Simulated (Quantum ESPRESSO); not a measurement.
MnPt3: equation of state with LDA

Crystal: MnPt3.

```
CELL_PARAMETERS angstrom
3.90000 0.00000 0.00000
0.00000 3.90000 0.00000
0.00000 0.00000 3.90000
ATOMIC_POSITIONS crystal
Pt 0.50000 0.50000 0.00000
Pt 0.50000 0.00000 0.50000
Pt 0.00000 0.50000 0.50000
Mn 0.00000 0.00000 0.00000
```

| Item | Value |
| --- | --- |
| Program | Quantum ESPRESSO 7.5 |
| Task | equation of state |
| Functional | LDA |
| Potentials or basis | GBRV 1.5 LDA |
| Cutoff | 612 eV |
| Density cutoff | 4898 eV |
| k mesh | 7 × 7 × 7 |
| Occupations | fermi-dirac, width 0.05 eV |
| Spin | collinear spin, ferromagnetic start |
| Starting moments | [0.0, 0.0, 0.0, 4.0] μB |

```
Equilibrium volume                      : 14.18 Å³/atom
Bulk modulus                            : 274 GPa
Pressure derivative of the bulk modulus : 5.2
```

Energy against volume, from the lowest point:
```csv
volume (Å³/atom),energy (meV/atom)
13.940,3.29
14.237,0.00
14.533,7.00
14.830,23.17
15.126,47.33
15.423,78.47
15.720,115.78
```

All runs of the series together: 7 min on 2 threads of Intel(R) Xeon(R) Processor @ 2.70GHz (shared host).

Spin-orbit coupling is left out, which matters for the levels of Pt. LDA usually gives volumes a few per cent too small.
